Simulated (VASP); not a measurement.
Crystal: TiAs.

```
CELL_PARAMETERS angstrom
3.68019 0.00000 0.00000
-1.84009 3.18714 0.00000
0.00000 0.00000 6.02367
ATOMIC_POSITIONS crystal
As 0.33333 0.66667 0.25000
As 0.66667 0.33333 0.75000
Ti 0.00000 0.00000 0.00000
Ti 0.00000 0.00000 0.50000
```

The cell is a database's computed one.

```yaml
Program: VASP 6.6.1
Task: single point
Functional: PBE
Potentials_or_basis: VASP PAW PBE potentials, release 64 (As, Ti_sv)
Cutoff: 520 eV
k_mesh: 8 × 8 × 5
Occupations: fermi-dirac, width 0.05 eV
Spin: no spin polarisation
```

On this cell: pressure 1.3 GPa; largest force under 0.003 eV/Å; band gap on the k mesh none (metal or under the smearing width).

The same run follows on a disturbed copy (atoms moved at random, drawn with an rms of 0.05 Å):

```
As Ti
1.0
     3.68019    0.00000    0.00000
    -1.84009    3.18714    0.00000
     0.00000    0.00000    6.02367
As Ti
2 2
Direct
  0.34565 0.66954 0.24646
  0.68048 0.34792 0.75320
  0.99126 0.99308 0.99752
  0.00378 0.00674 0.48263
```

Q: What does the disturbed cell give?

A: The energy (extrapolated to zero smearing) moves by +20.7 meV/atom; pressure 1.9 GPa; largest force 0.994 eV/Å; band gap on the k mesh none (metal or under the smearing width).

Forces on the atoms (eV/Å):
```
As  -0.442 -0.053 -0.181
As  -0.194 -0.405 -0.654
Ti   0.420  0.477 -0.134
Ti   0.216 -0.020  0.970
```

Stress tensor (GPa, compression positive):
```
0.80 0.49 0.06
0.49 1.94 0.15
0.06 0.15 2.96
```

Cost: of two timed runs behind this (PBE single point; inputs of 4 atoms), the shorter took 54 s of wall time and the longer 4.1 min, on one MPI rank of Intel Xeon Platinum 8488C (Sapphire Rapids). Launch command: `mpirun -np 1 vasp_std > vasp.out`. The hosts were shared with other jobs.
